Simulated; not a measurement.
**Substitutions in Ti**

Computed with DFT PBE, scalar-relativistic, plane waves, PAW. (420 eV cutoff, 12×12×14 k-mesh, Gaussian smearing of 0.10 eV, no spin polarisation)

Starting point, cell and atoms relaxed:

Space group P6/mmm (No. 191). a = 4.580 Å, b = 4.580 Å, c = 2.832 Å, α = 90.00°, β = 90.00°, γ = 120.00°
| atom | site | symmetry | x | y | z |
| --- | --- | --- | --- | --- | --- |
| Ti | 1a | 6/mmm | 0.0000 | 0.0000 | 0.0000 |
| Ti | 2d | -6m2 | 0.3333 | 0.6667 | 0.5000 |

Each substitution replaces an element on all its sites; cell and atoms are then relaxed within the symmetry of the start. The crystals needn't be the stable forms of their compositions. Lengths are those of the primitive cell. Mesh and smearing follow each crystal's size and gap, and all runs are without spin polarisation.

Energies of formation count from the elements' standard states in the same functional (gases as molecules, bromine and mercury as crystals, carbon as graphite, phosphorus as black phosphorus), at zero temperature and without zero-point motion.

Spin-orbit coupling is left out, which matters for the bands and energies of heavy elements.

| formula | V (Å³/atom) | a (Å) | b (Å) | c (Å) | gap (eV) | space group | ΔH_f (eV/atom) |
| --- | --- | --- | --- | --- | --- | --- | --- |
| Ti | 17.15 | 4.580 | 4.580 | 2.832 | metal | P6/mmm (191) | -0.006 |

Problem. Predict the relaxed crystal after Ti→Sc.

Solution. Sc: the volume per atom rises by 7.34 Å³ to 24.49 Å³ (+42.8 %), it is a metal, the formation energy is 0.061 eV/atom against -0.006 before, space group P6/mmm (191).

Problem. What does Ti→Sn do to the volume, the gap and the stability?

Solution. Sn: the volume per atom goes up by 10.69 Å³ to 27.83 Å³ (+62.3 %), it is a metal, the formation energy is 0.074 eV/atom against -0.006 before, space group P6/mmm (191).

Problem. What does Ti→Mn do to the volume, the gap and the stability?

Solution. Mn: the volume per atom drops by 6.37 Å³ to 10.78 Å³ (-37.1 %), it is a metal, the formation energy is 0.118 eV/atom against -0.006 before, space group P6/mmm (191).

Problem. Predict the relaxed crystal after Ti→Ir.

Solution. Ir: the volume per atom goes down by 2.19 Å³ to 14.95 Å³ (-12.8 %), it is a metal, the formation energy is 0.338 eV/atom against -0.006 before, space group P6/mmm (191).

Problem. Predict the relaxed crystal after Ti→V.

Solution. V: the volume per atom decreases by 3.49 Å³ to 13.65 Å³ (-20.4 %), it is a metal, the formation energy is 0.132 eV/atom against -0.006 before, space group P6/mmm (191).

Run times: 12 of the runs behind this took 4.7 to 96 s of wall time each (median 18 s), on 1 to 10 threads of various Intel Xeon processors (where recorded). Launch command of the longest: `dft run input.yaml --threads 10 --pin off --max-ram 40960MiB --backend cpu --events-out ev --progress --plain --runs-dir out`. Some hosts were shared, and the program was a development build.
